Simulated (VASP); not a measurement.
The system is CaNi2.

```xyz
6
Lattice="0.0000 3.5627 3.5627 3.5627 0.0000 3.5627 3.5627 3.5627 0.0000" Properties=species:S:1:pos:R:3 pbc="T T T"
Ni    2.6720    2.6720    0.8907
Ni    2.6720    0.8907    2.6720
Ni    0.8907    2.6720    2.6720
Ni    0.8907    0.8907    0.8907
Ca    5.3440    5.3440    5.3440
Ca    3.5627    3.5627    3.5627
```

The cell is a database's computed one.

- Program: VASP 6.6.1
- Task: relaxation of cell and atoms
- Functional: PBE
- Potentials or basis: VASP PAW PBE potentials, release 54 (Ni, Ca_pv)
- Cutoff: 580 eV
- k mesh: 7 × 7 × 7
- Occupations: fermi-dirac, width 0.05 eV
- Spin: collinear spin, ferromagnetic start
- Starting moments: [1.0, 1.0, 1.0, 1.0, 0.0, 0.0] μB

At the start: pressure 3.1 GPa; volume 15.07 Å³/atom.

Question: Where does the relaxation end?

Answer: Over 3 steps the energy falls by 4.6 meV/atom and the volume is 15.57 Å³/atom (+3.3 %); space group Fd-3m (No. 227, to 0.05 Å); moment 0.00 μB per cell.

Step by step:
```
step  energy change (eV)  largest force (eV/Å)  pressure (GPa)  volume (Å³)
   1              0.0000                0.0000            3.10        90.44
   2             -0.0253                0.0000           -0.86        94.31
   3             -0.0279                0.0000            0.00        93.39
```

Final structure:
```cif
data_structure
_symmetry_space_group_name_H-M 'P 1'
_symmetry_Int_Tables_number 1
_cell_length_a 5.0926
_cell_length_b 5.0926
_cell_length_c 5.0926
_cell_angle_alpha 60.000
_cell_angle_beta 60.000
_cell_angle_gamma 60.000
_cell_volume 93.39
loop_
_atom_site_label
_atom_site_type_symbol
_atom_site_fract_x
_atom_site_fract_y
_atom_site_fract_z
_atom_site_occupancy
Ni1 Ni 0.12500 0.12500 0.62500 1
Ni2 Ni 0.12500 0.62500 0.12500 1
Ni3 Ni 0.62500 0.12500 0.12500 1
Ni4 Ni 0.12500 0.12500 0.12500 1
Ca1 Ca 0.75000 0.75000 0.75000 1
Ca2 Ca 0.50000 0.50000 0.50000 1
```

Cost: the PBE cell relaxation behind this (6 atoms in its input) took 16 min of wall time on one MPI rank of Intel Xeon Platinum 8488C (Sapphire Rapids). The command was `mpirun -np 1 vasp_std > vasp.out`. The host was shared, so the time is rough.
